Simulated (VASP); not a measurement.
InP:

```
In P
1.0
     4.16811    0.00000    0.00000
    -2.08406    3.60969    0.00000
     0.00000    0.00000    6.83999
In P
2 2
Cartesian
  2.0841 1.2032 3.4213
  0.0000 2.4065 0.0013
  2.0841 1.2032 5.9837
  0.0000 2.4065 2.5637
```

Measurements of this composition are mostly on another form, of space group No. 216.

* Program: VASP 6.6.1
* Task: relaxation of cell and atoms
* Functional: PBE
* Potentials or basis: VASP PAW PBE potentials, release 64 (In_d, P)
* Cutoff: 600 eV
* k mesh: 12 × 12 × 6
* Occupations: gaussian, width 0.02 eV
* Spin: no spin polarisation

At the start: pressure 1.7 GPa; volume 25.73 Å³/atom.

Where does the relaxation end?

Over 3 steps the energy falls by 3.8 meV/atom and the volume is 26.44 Å³/atom (+2.8 %); space group P6_3mc (No. 186, to 0.05 Å).

Step by step:
| step | energy change (eV) | largest force (eV/Å) | pressure (GPa) | volume (Å³) |
| --- | --- | --- | --- | --- |
| 1 | 0.0000 | 0.0014 | 1.73 | 102.91 |
| 2 | -0.0119 | 0.0064 | -0.73 | 107.11 |
| 3 | -0.0150 | 0.0046 | 0.00 | 105.76 |

Final structure:
```
CELL_PARAMETERS angstrom
4.20589 0.00000 0.00000
-2.10295 3.64241 0.00000
0.00000 0.00000 6.90361
ATOMIC_POSITIONS crystal
In 0.66667 0.33333 0.50019
In 0.33333 0.66667 0.00019
P 0.66667 0.33333 0.87481
P 0.33333 0.66667 0.37481
```

The PBE cell relaxation behind this (4 atoms in its input) needed 3.8 min on one MPI rank of Intel Xeon 6975P-C (Granite Rapids). Command: `mpirun -np 1 vasp_std > vasp.out`. The host was shared with other jobs.
